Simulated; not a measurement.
Crystal: VRu.

```
Ru V
1.0
     2.99000    0.00000    0.00000
     0.00000    2.99000    0.00000
     0.00000    0.00000    2.99000
Ru V
1 1
Direct
  0.00000 0.00000 0.00000
  0.50000 0.50000 0.50000
```

Base run:

* Program: an electronic-structure code
* Functional: r2SCAN
* Potentials or basis: built-in PAW
* Cutoff: 500 eV
* Density cutoff: 2000 eV
* k mesh: 7 × 7 × 7
* Occupations: fermi-dirac, width 0.05 eV
* Spin: collinear spin, ferromagnetic start
* Starting moments: [1.0, 2.0] μB

Its results: band gap on the k mesh none (metal or under the smearing width); pressure 1.3 GPa; net moment 0.74 μB per cell.

After a change of settings the same cell gave: band gap on the k mesh none (metal or under the smearing width); pressure -11.3 GPa; net moment 0.00 μB per cell. Which change was it?
A. functional from r2SCAN to PBEsol; cutoff from 500 eV to 420 eV; density cutoff from 2000 eV to 1680 eV
B. functional from r2SCAN to LDA; cutoff from 500 eV to 420 eV; density cutoff from 2000 eV to 1680 eV
C. functional from r2SCAN to BLYP; cutoff from 500 eV to 420 eV; density cutoff from 2000 eV to 1680 eV
D. functional from r2SCAN to PBEsol; cutoff from 500 eV to 420 eV; density cutoff from 2000 eV to 1680 eV; k mesh from 7 × 7 × 7 to 9 × 9 × 9

B.

Caveats: the PAW data sets come from PBE, with cores solved anew for the run's functional, which leaves a small shift of forces and pressure; the magnetic or orbital state may not be the lowest (some runs).

Not every run made on this cell is shown here.

Wall time of the runs with 2 atoms in the input: LDA band structure, 2.6 s; PBEsol band structure (2 runs), 3.5 to 3.8 s each; BLYP band structure, 3.6 s; r2SCAN band structure, 7.7 s. They ran on 2 threads of Arm Neoverse V2 or Intel Xeon 6975P-C (Granite Rapids). Each time covers all that its run computed. The hosts were shared, so the times are rough. The program was a development build.
